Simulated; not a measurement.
## CsBi2Br7: Bi-209 NMR of the central transition

Cell: a computed structure from the Materials Project (it need not be an observed phase), taken as it stands.

Space group P-1 (No. 2); a = 7.6732, b = 9.7598, c = 10.6923 Å, α = 76.01°, β = 83.64°, γ = 76.33°.

| site | Wyckoff | site symmetry | x | y | z |
| --- | --- | --- | --- | --- | --- |
| Cs | 2i | 1 | 0.3855 | 0.8645 | 0.3118 |
| Bi3 | 2i | 1 | 0.8722 | 0.6394 | 0.6264 |
| Bi5 | 2i | 1 | 0.3070 | 0.7025 | 0.9393 |
| Br7 | 2i | 1 | 0.8645 | 0.8732 | 0.4317 |
| Br9 | 2i | 1 | 0.9680 | 0.7876 | 0.7956 |
| Br11 | 2i | 1 | 0.5007 | 0.7621 | 0.6762 |
| Br13 | 2i | 1 | 0.7596 | 0.4849 | 0.4529 |
| Br15 | 2i | 1 | 0.8951 | 0.3470 | 0.8284 |
| Br17 | 2i | 1 | 0.2712 | 0.9794 | 0.9483 |
| Br19 | 2i | 1 | 0.6234 | 0.6238 | 0.0685 |

One atom of each set is listed.

All values are calculated (DFT, PBE, plane waves and PAW, scalar-relativistic, 420 eV cutoff, Γ-centred 4×3×3 k-points, Fermi–Dirac smearing 0.02 eV), not measured.

Bi-209 has I = 9/2 and Q = -516.0 mb (Pyykkö 2018); at 18.8 T its Larmor frequency is ν₀ = 130.9 MHz (from the bare nuclear moment; shielding lowers the observed one by a per cent or two). Only the quadrupole interaction is simulated: positions count from each site's isotropic chemical shift, and shift anisotropy, dipolar and J coupling are left out.

Task: Give C_Q, η, the quadrupolar product P_Q = |C_Q|(1 + η²/3)^½, the second-order isotropic shift and the breadth of the pattern (static powder) for each Bi site.

Result: 

```csv
site,first shell,C_Q (MHz),η,P_Q (MHz),δ_QIS (ppm),breadth (kHz)
Bi3,6 Br at 2.69–3.12 Å,245,0.20,247,-4948,3911
Bi5,6 Br at 2.68–3.12 Å,237,0.22,239,-4614,3691
```

δ_QIS = −(ν_Q²/30ν₀²)[I(I+1) − 3/4](1 + η²/3) × 10⁶ ppm with ν_Q = 3|C_Q|/[2I(2I−1)]; it falls as 1/B₀² in ppm, and the breadth as 1/B₀ in kHz.

At Bi3 and Bi5 V_zz points along its shortest bond, to Br (within 11°) in each case.

Spin–orbit coupling is left out, which by the program's warning shifts gradients at and beside heavy atoms such as Bi by some per cent, and by up to a factor of two. Newer work puts Q(²⁰⁹Bi) near −420 mb, which would lower these couplings by about a fifth.

Time and hardware: a run of the calculation behind this (20 atoms in its input) took 2.1 min (wall time) on one thread of Intel Xeon Platinum 8375C (Ice Lake). Launch command: `dft run input.yaml --threads 1 --pin off --max-ram 2560MiB --backend cpu --events-out ev --progress --plain --runs-dir out`. The host was shared, so the time is rough. The program was a development build.
